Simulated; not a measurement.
**Two runs on Be**

The geometry is COD entry 9012017, unchecked; take it as a test cell. It was measured hot, at 658 K. The listed cell was then made from it by scaling, straining or moving an atom.

First run: DFT, PBE, PAW with the program's default frozen-core files, scalar-relativistic.

Command: `dft run input.yaml --threads 1 --pin off --max-ram 2048MiB --backend cpu --events-out ev --progress --plain --runs-dir out` The run took 12 s on 1 thread of AMD EPYC 7R43 64-Core Processor (Zen 3), on a shared host, peak memory 0.64 GiB.

```yaml
crystal:
  lattice:
    - [2.2995019849, -0.0459900397, -0.0459900397]
    - [-1.1895795352, 2.0144221548, -0.0168335228]
    - [-0.072018, -0.072018, 3.6009]
  atoms:
    - { symbol: Be, position: [0.3333333333, 0.6666666667, 0.25] }
    - { symbol: Be, position: [0.6666666667, 0.3333333333, 0.75] }
kpoints:
  mp_grid: { grid: [20, 20, 11] }
scf:
  occupations: { method: fermi_dirac, width: 0.05 }
hamiltonian:
  xc: pbe
  pseudopotentials: { kind: paw }
output:
  forces: true
  stress: true
  eigenvalues: true
  efg: { contact_densities: true }
```

Result: converged; pressure -4.30 GPa; largest force 0.114 eV/Å; no gap on the k mesh; 6 SCF iterations.

The input is then changed:

```diff
@@ -8,10 +8,10 @@
     - { symbol: Be, position: [0.6666666667, 0.3333333333, 0.75] }
 kpoints:
-  mp_grid: { grid: [20, 20, 11] }
+  mp_grid: { grid: [16, 16, 9] }
 scf:
   occupations: { method: fermi_dirac, width: 0.05 }
 hamiltonian:
-  xc: pbe
-  pseudopotentials: { kind: paw }
+  xc: pbesol
+  pseudopotentials: { kind: paw, source: jth }
 output:
   forces: true
```

(1) What does the second run give?

Results:

(1) It was refused before any iteration. The program says:
```
Error: inconsistent input (hamiltonian.pseudopotentials.source, hamiltonian.xc, hamiltonian.pseudopotentials.xc_functional): this build's library has no table of `source: jth` for `kind: paw` and the PBEsol files: it has one for `kind: paw` and the PBE files, or for `kind: paw` and the LDA files. Leave `source` out
```
